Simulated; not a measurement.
# Si: a jump of Li

Aim: the barrier when interstitial Li hops to an equivalent place in Si, in a supercell of 32 host sites with charge +1. The ends are relaxed and joined by a climbing-image nudged elastic band.

Method: DFT PBEsol, scalar-relativistic, plane waves, PAW.

## (1) Starting point

It takes space group Fd-3m (No. 227, cubic). The conventional cell has a = 5.444 Å, b = 5.444 Å, c = 5.444 Å, α = 90.00°, β = 90.00°, γ = 90.00°. Si (site symmetry -43m) has 4 Si at 2.36 Å as nearest neighbours.

Coordinates:

```
Si
1.0
     0.00000    2.72185    2.72185
     2.72185    0.00000    2.72185
     2.72185    2.72185    0.00000
Si
2
Direct
  0.75000 0.75000 0.75000
  0.50000 0.50000 0.50000
```

Source of the structure: the Materials Project (structure only).

## (2) A first look at the start

input.yaml reads:

```yaml
crystal:
  lattice:
    - [0.0, 2.72185119, 2.72185119]
    - [2.72185119, 0.0, 2.72185119]
    - [2.72185119, 2.72185119, 0.0]
  atoms:
    - { symbol: Si, position: [0.75, 0.75, 0.75] }
    - { symbol: Si, position: [0.5, 0.5, 0.5] }
basis:
  ecutwfc: 420
kpoints:
  mp_grid: { grid: [6, 6, 6] }
hamiltonian:
  xc: pbesol
scf:
  occupations: { method: gaussian, width: 0.1 }
output:
  forces: true
  stress: true
  eigenvalues: true
```

Command:

```
> dft run input.yaml --threads 8 --pin off --max-ram 20480MiB --backend cpu --events-out ev --progress --plain --runs-dir out
```

What it wrote, shortened:

```text
[...]
SCF converged after 6 iterations
Free energy (F): -1242.959083 eV
[...]
E sigma→0 (E₀):  -1242.959083 eV
Entropy (-TS):   -0.000000 eV (-0.000 meV/atom)
Fermi energy:    6.410417 eV
[...]
--- Forces (eV/Å), atoms counted from 1 ---
  atom   1  Si    -0.00000000    -0.00000000     0.00000000
  atom   2  Si     0.00000000     0.00000000     0.00000000
[...]
--- Stress (GPa, compression-positive) ---
       -0.441901       0.000000       0.000000
        0.000000      -0.441901      -0.000000
       -0.000000       0.000000      -0.441901
  P = ⅓ Tr σ = -0.4419 GPa (-4.419 kbar)
--- Band table (eV; the first three rows and the last of 16) ---
  k-point 0: bands = ["-5.8255", "6.1153", "6.1153", "6.1153", "8.6284", "8.6284", "8.6284", "9.3443"]
[...]
```

Wall time 1.7 s (8 threads of Intel Xeon Platinum 8375C at 2.90GHz (Ice Lake), shared host); peak memory 0.33 GiB.

Read-out: pressure -0.4 GPa, largest force 0.00 eV/Å, gap on this mesh 0.60 eV. By this gap the next run takes a mesh of 8×8×8 and a smearing of 0.02 eV.

## (3) Relaxing cell and atoms

Changes to input.yaml since step 2:

```diff
@@ -11,3 +11,3 @@
 kpoints:
-  mp_grid: { grid: [6, 6, 6] }
+  mp_grid: { grid: [8, 8, 8] }
 hamiltonian:
@@ -15,3 +15,3 @@
 scf:
-  occupations: { method: gaussian, width: 0.1 }
+  occupations: { method: gaussian, width: 0.02 }
 output:
@@ -20 +20,10 @@
   eigenvalues: true
+  write_density: true
+  write_potential: true
+  elf: true
+  volumetric_format: npy
+relax:
+  adjacent_minimum: "off"
+  f_tol: 0.005
+  max_steps: 80
+  cell: { stress_tol: 0.05 }
```

Command:

```
> dft run input.yaml --threads 8 --pin off --max-ram 20480MiB --backend cpu --events-out ev --progress --plain --runs-dir out
```

What it wrote:

```text
Warning: RAYON_NUM_THREADS=8 ignored (pool sized by the plan → 8); use --threads N
Engine: dft, x86_64-unknown-linux-gnu
Pseudopotentials: kind: paw
Pseudopotential: Si, paw, valence charge 4, recommended cutoff 420 eV (normal), Si.paw
Functional definition: PBEsol
  exchange = pbesol_x
  correlation = pbesol_c
Crystal: 2 atoms, lattice volume = 40.330 Å³
Basis set: ecut = 420 eV, 749 PW (Γ), exchange–correlation on 54×54×54 points (8 copies of the dense FFT grid, shifted against one another)
Bands: 8, of which v1, the nominal top of the filled ones, is band 4 counted from 1 (3 counted from 0)
Symmetry: 48 space group operations
Space group: Fd-3m (ITA 227), of the structure as read, at distance tolerance 3.4e-5 Å
k-points: 29 of 512
Non-local potential: Si, projectors of the file, l = 0: 2, l = 1: 2, l = 2: 2
PAW form: soft (Blöchl's): semilocal exchange-correlation on the pseudo side does not see the compensation charge
PAW frozen core: Si, regenerated for the run's functional, and the local potential with it (the file was generated under x = pbe(κ = 0.804, μ = 0.2195149727645171), c = pbe(β = 0.06672455060314922))
PAW one-centre angular grid: Si, 110 points (default); XC on 64 Gauss nodes
Initial density: superposition of atomic densities (neutral atoms: chi_scale 0, normalization atom), corrected by the library's trained network
Initial wavefunctions: pseudopotential atomic-orbital guess
Functional: x = pbesol(κ = 0.804, μ = 0.12345679012345678), c = pbesol(β = 0.046)
SCF iter   1: F=—  HF=-1242.980951 eV  |F-HF|=—  |Δ(HF+E_count)|=         —  Δρ=2.87e-3  dr2=3.78e-3  ethr=1.77e-3  ⟨swp⟩=6.1  Hψ=2110  notcnv=0
preconditioner: auto → none  [insulator: Δε(μ)=0.497 eV  Ē_g=9.392 eV  σ=0.020 eV  W_gap=1.00  n_scr=8 (ndim 8)  ℏωp=16.5 eV  f_vac=0.000  D(μ)=0.00/eV (n_scr^D=0)  ε∞_Penn≈4.1]
SCF iter   2: F=—  HF=-1242.980526 eV  |F-HF|=—  |Δ(HF+E_count)|=   4.24e-4  Δρ=1.09e-3  dr2=4.53e-4  ethr=4.72e-5  ⟨swp⟩=2.5  Hψ=595  notcnv=0
SCF iter   3: F=—  HF=-1242.980505 eV  |F-HF|=—  |Δ(HF+E_count)|=   2.13e-5  Δρ=1.78e-4  dr2=7.82e-6  ethr=5.66e-6  ⟨swp⟩=2.0  Hψ=348  notcnv=0
SCF iter   4: F=—  HF=-1242.980501 eV  |F-HF|=—  |Δ(HF+E_count)|=   3.50e-6  Δρ=1.69e-5  dr2=8.77e-8  ethr=9.77e-8  ⟨swp⟩=2.0  Hψ=328  notcnv=0
iter 5 did not close the SCF: its close was put off for the readings that it lacked (scf_convergence_deferred on its scf_iter line)
SCF iter   5: F=-1242.980501 eV  HF=-1242.980501 eV  |F-HF|=5.40e-10  |Δ(HF+E_count)|=   1.46e-8  Δρ=4.71e-6  dr2=4.98e-9  ethr=1.10e-9  ⟨swp⟩=1.9  Hψ=314  notcnv=0
SCF iter   6: F=-1242.980501 eV  HF=-1242.980501 eV  |F-HF|=1.84e-11  |Δ(HF+E_count)|=   1.02e-9  Δρ=4.53e-7  dr2=5.56e-11  ethr=6.22e-11  ⟨swp⟩=4.9  Hψ=1083  notcnv=0
SCF 1 converged in 6 iterations: F = -1242.980501 eV  dr2 = 5.56e-11
relax step   1: F+E_penalty+E_count = -1242.98050141 eV  Δ(F+E_penalty+E_count) = +0.000e0 eV  max|allowed force component| = 1.388e-17 eV/Å  Δτ_max = 0.0000 Å  P = -0.506 GPa  Ω = 40.330 Å³  (6 SCF iters, dr2 threshold 1.00e-7 eV, accepted)
Crystal: 2 atoms, lattice volume = 40.161 Å³
Initial density: handed on by an earlier stage of this run
Initial wavefunctions: those handed on with the density
iter 1 solved again at ethr=4.12e-7 eV; its pass at ethr=3.10e-3 eV (dr2=3.30e-5 eV) is discarded
SCF iter   1: F=—  HF=-1242.980878 eV  |F-HF|=—  |Δ(HF+E_count)|=         —  Δρ=2.45e-4  dr2=3.42e-5  ethr=4.12e-7  ⟨swp⟩=2.0  Hψ=2106  notcnv=0
preconditioner: auto → none  [insulator: Δε(μ)=0.515 eV  Ē_g=9.420 eV  σ=0.020 eV  W_gap=1.00  n_scr=8 (ndim 8)  ℏωp=16.6 eV  f_vac=0.000  D(μ)=0.00/eV (n_scr^D=0)  ε∞_Penn≈4.1]
SCF iter   2: F=—  HF=-1242.980860 eV  |F-HF|=—  |Δ(HF+E_count)|=   1.75e-5  Δρ=9.22e-5  dr2=4.27e-6  ethr=4.12e-7  ⟨swp⟩=1.6  Hψ=287  notcnv=0
SCF iter   3: F=-1242.980859 eV  HF=-1242.980859 eV  |F-HF|=5.16e-9  |Δ(HF+E_count)|=   1.22e-6  Δρ=1.06e-5  dr2=3.24e-8  ethr=2.50e-9  ⟨swp⟩=6.6  Hψ=1411  notcnv=0
SCF 2 converged in 3 iterations: F = -1242.980859 eV  dr2 = 3.24e-8
relax step   2: F+E_penalty+E_count = -1242.98085909 eV  Δ(F+E_penalty+E_count) = -3.577e-4 eV  max|allowed force component| = 2.776e-17 eV/Å  Δτ_max = 0.0000 Å  P = -0.118 GPa  Ω = 40.161 Å³  energy of the carried Pulay correction = +2.954e-5 eV  (3 SCF iters, dr2 threshold 2.00e-7 eV, accepted)
Crystal: 2 atoms, lattice volume = 40.111 Å³
iter 1 solved again at ethr=3.95e-8 eV; its pass at ethr=3.10e-3 eV (dr2=3.16e-6 eV) is discarded
SCF iter   1: F=—  HF=-1242.980894 eV  |F-HF|=—  |Δ(HF+E_count)|=         —  Δρ=7.71e-5  dr2=3.27e-6  ethr=3.95e-8  ⟨swp⟩=2.0  Hψ=2094  notcnv=0
preconditioner: auto → none  [insulator: Δε(μ)=0.511 eV  Ē_g=9.425 eV  σ=0.020 eV  W_gap=1.00  n_scr=8 (ndim 8)  ℏωp=16.6 eV  f_vac=0.000  D(μ)=0.00/eV (n_scr^D=0)  ε∞_Penn≈4.1]
SCF iter   2: F=—  HF=-1242.980887 eV  |F-HF|=—  |Δ(HF+E_count)|=   7.31e-6  Δρ=3.06e-5  dr2=4.48e-7  ethr=3.95e-8  ⟨swp⟩=1.5  Hψ=275  notcnv=0
SCF iter   3: F=-1242.980887 eV  HF=-1242.980887 eV  |F-HF|=1.45e-9  |Δ(HF+E_count)|=   9.41e-8  Δρ=3.86e-6  dr2=4.17e-9  ethr=4.35e-10  ⟨swp⟩=5.8  Hψ=1218  notcnv=0
SCF 3 converged in 3 iterations: F = -1242.980887 eV  dr2 = 4.17e-9
relax step   3: F+E_penalty+E_count = -1242.98088670 eV  Δ(F+E_penalty+E_count) = -2.762e-5 eV  max|allowed force component| = 8.905e-17 eV/Å  Δτ_max = 0.0000 Å  P = +0.001 GPa  Ω = 40.111 Å³  energy of the carried Pulay correction = +3.850e-5 eV  (3 SCF iters, dr2 threshold 3.48e-8 eV, accepted)
Initial wavefunctions: pseudopotential atomic-orbital guess (no wavefunctions were taken with the density)
iter 1 solved again at ethr=8.87e-8 eV; its pass at ethr=3.10e-3 eV (dr2=7.10e-6 eV) is discarded
SCF iter   1: F=—  HF=-1242.980850 eV  |F-HF|=—  |Δ(HF+E_count)|=         —  Δρ=5.97e-6  dr2=5.03e-9  ethr=8.87e-8  ⟨swp⟩=3.0  Hψ=2827  notcnv=0
preconditioner: auto → none  [insulator: Δε(μ)=0.510 eV  Ē_g=9.425 eV  σ=0.020 eV  W_gap=1.00  n_scr=8 (ndim 8)  ℏωp=16.6 eV  f_vac=0.000  D(μ)=0.00/eV (n_scr^D=0)  ε∞_Penn≈4.1]
SCF iter   2: F=—  HF=-1242.980843 eV  |F-HF|=—  |Δ(HF+E_count)|=   7.16e-6  Δρ=2.95e-6  dr2=1.25e-9  ethr=6.29e-11  ⟨swp⟩=2.2  Hψ=343  notcnv=0
SCF iter   3: F=-1242.980843 eV  HF=-1242.980843 eV  |F-HF|=3.18e-12  |Δ(HF+E_count)|=   2.45e-9  Δρ=1.28e-7  dr2=4.75e-12  ethr=1.00e-12  ⟨swp⟩=4.4  Hψ=1080  notcnv=0
SCF 4 converged in 3 iterations: F = -1242.980843 eV  dr2 = 4.75e-12
relax step   4: F+E_penalty+E_count = -1242.98084310 eV  Δ(F+E_penalty+E_count) = +4.361e-5 eV  max|allowed force component| = 6.187e-17 eV/Å  Δτ_max = 0.0000 Å  P = -0.001 GPa  Ω = 40.111 Å³  stress off target by 9.74e-4 GPa  SCF on the basis re-selected at this cell (its energy is not comparable with the rows above)  (3 SCF iters)
basis re-selected at this cell: Δ(F+E_penalty+E_count) = +4.361e-5 eV, ΔP = -0.002 GPa vs the last step (what re-selecting the basis moved, of the pressure what is left beyond the Pulay correction that the steps carried, after the strain that the cell walked since its last selection, with what the two solves' SCF thresholds leave and, on support functions, any second-order correction that the steps lacked; it is no measure of the basis error at this ecutwfc). This SCF's stress stands 9.74e-4 GPa from its target on what of the cell is left free (relax.cell.stress_tol is 5.00e-2 GPa) and its largest allowed force component is 6.19e-17 eV/Å (relax.f_tol is 5.00e-3 eV/Å): within both
SCF converged after 3 iterations
Free energy (F): -1242.980843 eV
Harris-Foulkes:  -1242.980843 eV  (|F-HF|=3.18e-12)
Internal energy: -1242.980843 eV  (E = F + TS)
E sigma→0 (E₀):  -1242.980843 eV
Fermi energy:    6.420048 eV
--- Per-component energies (eV) ---
  E_band       = 8.680265
  E_kinetic    = 80.539835
  E_local      = -54.725438  (includes V_loc(G=0)·N_el)
  E_nonlocal   = 52.099476
  E_hartree    = 14.663447
  E_xc         = -109.326821
  E_vxc        = -93.621449  (∫ρ·V_xc dr)
  E_paw        = -997.894479  (= ΣΔE_a)
  E_vpaw       = -4.939052  (= ΣTr[D̂ρ^β])
  E_aug_tail   = 0.000012  (compensation charges beyond the density's cutoff)
  E_ewald      = -228.399997
  E_core_change = 0.063121  (= ΣΔE_core)
  E_smearing   = -0.000000  (= −TS)
  E_closure    = 0.000000  (closes the sum)
  Σ components = -1242.980843   (vs F -1242.980843, Δ=0.00e0)
--- Forces (eV/Å), atoms counted from 1 ---
  atom   1  Si     0.00000000     0.00000000     0.00000000
  atom   2  Si    -0.00000000    -0.00000000    -0.00000000
  max |Σ_I F_I| component: 3.70e-17 eV/Å
--- Stress (GPa, compression-positive) ---
       -0.000974      -0.000000      -0.000000
        0.000000      -0.000974      -0.000000
       -0.000000      -0.000000      -0.000974
  P = ⅓ Tr σ = -0.0010 GPa (-0.010 kbar)
--- Band table (eV; the first three rows and the last of 29) ---
  k-point 0: bands = ["-5.8112", "6.1653", "6.1653", "6.1653", "8.6838", "8.6838", "8.6838", "9.4561"]
  k-point 1: bands = ["-5.6067", "4.5530", "5.8735", "5.8735", "8.6045", "9.1106", "9.1106", "10.8091"]
  k-point 2: bands = ["-5.0095", "2.2171", "5.4014", "5.4014", "8.1181", "9.6238", "9.6238", "12.9904"]
  k-point 28: bands = ["-1.4895", "-1.4895", "2.2683", "2.2683", "10.3403", "10.3403", "11.1030", "11.1030"]
--- Relaxed structure (3 steps of the walk, 3 accepted, 1 SCFs on fresh bases) ---
  F+E_penalty+E_count = -1242.98084310 eV   max|allowed force component| = 6.187e-17 eV/Å   (the final SCF, on the basis selected at the relaxed cell)
  cell:  # Å, volume = 40.1106 Å³
    - [8.279979553455331e-34, 2.7169171021934146, 2.7169171021934146]
    - [2.7169171021934146, 1.0572896968258348e-33, 2.7169171021934146]
    - [2.7169171021934146, 2.7169171021934146, -4.8406034312508105e-34]
  atoms:
    - { symbol: Si, position: [0.75, 0.75, 0.75] }
    - { symbol: Si, position: [0.5, 0.5, 0.5] }
```

It took 1.1 s on 8 threads of Intel Xeon Platinum 8375C at 2.90GHz (Ice Lake), shared host; peak memory 0.37 GiB.

The steps of the relaxation:

```csv
step,E - E(step 1) (eV/cell),largest force component (eV/Å),pressure (GPa),volume (Å³)
1,0.0000,0.0000,-0.51,40.33
2,-0.0004,0.0000,-0.12,40.16
3,-0.0004,0.0000,0.00,40.11
4,-0.0003,0.0000,0.00,40.11
```

Step 1 is the start. Step 4 repeats the geometry before it on a plane-wave basis chosen anew for that cell, so its energy need not be comparable with the rows above.

Lengths and angles in the start's conventional setting:

|  | before | after | change |
| --- | --- | --- | --- |
| a (Å) | 5.444 | 5.434 | -0.2 % |
| b (Å) | 5.444 | 5.434 | -0.2 % |
| c (Å) | 5.444 | 5.434 | -0.2 % |
| volume (Å³/atom) | 20.16 | 20.06 | -0.5 % |
| shortest distance (Å) | 2.357 | 2.353 | -0.2 % |
| space group (0.01 Å) | Fd-3m | Fd-3m | same |

Forces and stress were held to the start's 48 operations: a distortion of lower symmetry was not tested.

Axes a, b and c in the maps are those of this run's conventional cell (a, b, c = 5.434, 5.434, 5.434 Å).

Density in a lattice plane of the grid's cell (edges 5.43 and 5.43 Å, at 0.000 of the third edge), which holds Si.

Values in e/Å³, 12 rows by 12 columns:
```
0.03 0.04 0.08 0.17 0.34 0.36 0.24 0.36 0.34 0.17 0.08 0.04
0.07 0.08 0.11 0.17 0.26 0.34 0.35 0.34 0.26 0.17 0.11 0.08
0.17 0.17 0.17 0.17 0.17 0.17 0.17 0.17 0.17 0.17 0.17 0.17
0.35 0.34 0.26 0.17 0.11 0.08 0.07 0.08 0.11 0.17 0.26 0.34
0.24 0.36 0.34 0.17 0.08 0.04 0.03 0.04 0.08 0.17 0.34 0.36
0.04 0.24 0.35 0.17 0.07 0.03 0.02 0.03 0.07 0.17 0.35 0.24
0.24 0.36 0.34 0.17 0.08 0.04 0.03 0.04 0.08 0.17 0.34 0.36
0.35 0.34 0.26 0.17 0.11 0.08 0.07 0.08 0.11 0.17 0.26 0.34
0.17 0.17 0.17 0.17 0.17 0.17 0.17 0.17 0.17 0.17 0.17 0.17
0.07 0.08 0.11 0.17 0.26 0.34 0.35 0.34 0.26 0.17 0.11 0.08
0.03 0.04 0.08 0.17 0.34 0.36 0.24 0.36 0.34 0.17 0.08 0.04
0.02 0.03 0.07 0.17 0.35 0.24 0.04 0.24 0.35 0.17 0.07 0.03
```
Columns run along the first of these edges and rows up along the second, over one cell in 12 and 12 even steps from the bottom left corner. Atoms in the plane (fractional): Si at (0.00, 0.50), Si at (0.50, 1.00).

ELF in the same plane.

Ten even steps from '0' (0.01) to '9' (0.79):
```
000013688743334788631000
000124689975457998642100
111234689998789998643211
333445678988788987654433
566666566666566666566666
788987654433333445678988
789998643211111234689998
457998642100000124689975
335788631000000013688743
643687531000000013578634
334788631000000013688743
457998642100000124689975
789998643211111234689998
788987654433333445678988
566666566666566666566666
333445678988788987654433
111234689998789998643211
000124689975457998642100
000013688743335788631000
000013578634643687531000
```
Columns run along the first of these edges and rows up along the second, over one cell in 24 and 20 even steps from the bottom left corner. Atoms in the plane (fractional): Si at (0.00, 0.50), Si at (0.50, 1.00).

Both are smooth fields of the valence electrons: close to the nuclei they are not physical.

Outside the cores ELF peaks at 0.95 on the Si–Si line, 1.0 Å from Si.

[end of part 1 of 3]
